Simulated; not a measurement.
An input and the part of its output that reports the observables at the nuclei.

The cell is a computed structure from the Materials Project (it need not be an observed phase), taken as it stands.

```yaml
crystal:
  lattice:
    - [4.536643, -2.874397, 0.0]
    - [4.536643, 2.874397, 0.0]
    - [-1.04752, 0.0, 8.000317]
  atoms:
    - { symbol: Li, position: [0.245297, 0.571568, 0.564054] }
    - { symbol: Li, position: [0.427473, 0.784084, 0.932222] }
    - { symbol: Li, position: [0.571568, 0.245297, 0.064054] }
    - { symbol: Li, position: [0.784084, 0.427473, 0.432222] }
    - { symbol: Li, position: [0.62309, 0.971719, 0.368854] }
    - { symbol: Li, position: [0.971719, 0.62309, 0.868854] }
    - { symbol: V, position: [0.168958, 0.828144, 0.246129] }
    - { symbol: V, position: [0.828144, 0.168958, 0.746129] }
    - { symbol: O, position: [0.120981, 0.862257, 0.753284] }
    - { symbol: O, position: [0.227817, 0.600679, 0.071679] }
    - { symbol: O, position: [0.600679, 0.227817, 0.571679] }
    - { symbol: O, position: [0.413818, 0.748257, 0.412691] }
    - { symbol: O, position: [0.748257, 0.413818, 0.912691] }
    - { symbol: O, position: [0.862257, 0.120981, 0.253284] }
    - { symbol: F, position: [0.008501, 0.376548, 0.653331] }
    - { symbol: F, position: [0.376548, 0.008501, 0.153331] }
    - { symbol: F, position: [0.642749, 0.98145, 0.864477] }
    - { symbol: F, position: [0.98145, 0.642749, 0.364477] }
kpoints:
  mp_grid: { grid: [5, 5, 3] }
scf:
  occupations: { method: fermi_dirac, width: 0.02 }
hamiltonian:
  xc: pbe
  pseudopotentials: { kind: paw }
output:
  forces: true
  stress: true
  populations: true
  efg:
    quadrupole_moments_barn: { Li: -0.0401, V: -0.052, O: -0.02558 }
    contact_densities: true
  write_density: true
  write_potential: true
  elf: true
  volumetric_format: npy
```

```sh
dft run input.yaml --threads 1 --pin off --max-ram 2560MiB --backend cpu --events-out ev --progress --plain --runs-dir out
```

Of the output, the block on the nuclei alone is shown; the set-up, the SCF iterations, energies, forces and stress are cut. One atom of each set with nearly equal values is shown.

```
--- PAW observables at the nuclei: V_zz in 10²¹ V/m², potentials from the cell's mean, atoms counted from 1 ---
  atom   1  Li V_zz =    -0.088103   η = 0.1793   by run symmetry: allowed   C_q = +0.0854 MHz
            electrostatic potential = -166.517865 V   contact ρ = 94.446530 e/Å³
  atom   2  Li V_zz =    -0.058225   η = 0.5441   by run symmetry: allowed   C_q = +0.0565 MHz
            electrostatic potential = -166.496766 V   contact ρ = 94.453540 e/Å³
  atom   5  Li V_zz =    +0.108264   η = 0.2761   by run symmetry: allowed   C_q = -0.1050 MHz
            electrostatic potential = -166.455623 V   contact ρ = 94.455085 e/Å³
  atom   7  V  V_zz =   +13.639569   η = 0.1297   by run symmetry: allowed   C_q = -17.1498 MHz
            electrostatic potential = -2682.911766 V   contact ρ = 66014.879785 e/Å³
  atom   9  O  V_zz =    -3.485910   η = 0.2680   by run symmetry: allowed   C_q = +2.1561 MHz
            electrostatic potential = -618.302772 V   contact ρ = 2158.422993 e/Å³
  atom  10  O  V_zz =    -3.574475   η = 0.4496   by run symmetry: allowed   C_q = +2.2109 MHz
            electrostatic potential = -618.223542 V   contact ρ = 2158.684994 e/Å³
  atom  12  O  V_zz =    -3.401791   η = 0.0751   by run symmetry: allowed   C_q = +2.1041 MHz
            electrostatic potential = -618.393167 V   contact ρ = 2158.637545 e/Å³
  atom  15  F  V_zz =    +8.090519   η = 0.4292   by run symmetry: allowed
            electrostatic potential = -734.369086 V   contact ρ = 3126.940517 e/Å³
  atom  17  F  V_zz =    +7.649221   η = 0.2355   by run symmetry: allowed
            electrostatic potential = -734.407363 V   contact ρ = 3126.646110 e/Å³
```

The run took 54 s of wall time (53 s of CPU time) and 0.71 GiB at its peak, on 1 thread of Intel Xeon Platinum 8259CL CPU @ 2.50GHz (Skylake/Cascade Lake) (x86_64; 36 cores open to the job, memory cap 2.5 GiB, no GPU), a shared host with a load of 0.5 a core.

The largest force is 0.9 eV/Å, so the atoms aren't at the calculated equilibrium and relaxing them would move these values. With these PAW files V_zz is typically within 2 to 3 % of all-electron values, but misses above 10 % occur on Li.
